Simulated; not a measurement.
**Gd vacancy in GdZn2, calculated**

Computed with a plane-wave PAW code (scalar-relativistic, PAW set soft_2): PBEsol, collinear spin, 420 eV cutoff, k-mesh 3×3×3.

The relaxed host crystal (no gap at this level of theory):

```yaml
crystal:
  lattice:
    - [-2.22101, 3.54009, 3.70316]
    - [2.22101, -3.54009, 3.70316]
    - [2.22101, 3.54009, -3.70316]
  atoms:
    - { symbol: Gd, position: [0.21102, 0.46102, 0.75000] }
    - { symbol: Gd, position: [0.78898, 0.53898, 0.25000] }
    - { symbol: Zn, position: [0.38805, 0.83500, 0.55305] }
    - { symbol: Zn, position: [0.61195, 0.16500, 0.44695] }
    - { symbol: Zn, position: [0.21805, 0.16500, 0.05305] }
    - { symbol: Zn, position: [0.78195, 0.83500, 0.94695] }
```

Supercell of 24 atoms, rows of the matrix [[1,1,2],[-1,1,0],[-1,-2,-1]] times the cell vectors; Gd vacancy at (0.211, 0.461, 0.750) in fractions of the cell above. Atoms are relaxed at the host's cell. The cell loses 1 of its 8 Gd, so this is a heavily defective crystal.

**Question.** How does the lattice relax around the defect?

**Answer.** Distances from the empty Gd site (Å), by shell of the perfect crystal:

| shell | perfect crystal | relaxed, charge 0 |
| --- | --- | --- |
| 6 Zn | 3.04 (3.03 to 3.07) | 3.00 (2.96 to 3.08) |
| 2 Zn | 3.10 | 3.10 |
| 4 Zn | 3.23 | 3.27 |

```json
{"charge": "0", "moment of the cell (μB)": "51.29", "gap of the cell on the mesh (eV)": "0.00"}
```

At charge 0 the unpaired electrons sit on atoms with moments (μB): 7 Gd of 7.00 to 7.03.


Caveats: Gd without a U keeps its half-filled shell, but its 4f levels lie too near the Fermi level; open f or d shells may hold a state above the lowest; small supercell, so energies and levels can be off by tenths of an eV; the atoms kept the symmetry of the start, so a distorted state could lie lower.

Wall time of the runs, where recorded: PBEsol single point (24 atoms), 47 s; PBEsol cell relaxation (6 atoms), 2.2 min; PBEsol relaxation (23 atoms), 5 min. They ran on 8 threads of Arm Neoverse V1. Launch command: `dft run input.yaml --threads 8 --pin off --max-ram 14336MiB --backend cpu --events-out ev --progress --plain --runs-dir out`. The times give a sense of scale, and aren't a controlled comparison. The machines were shared, and the program was a development build.
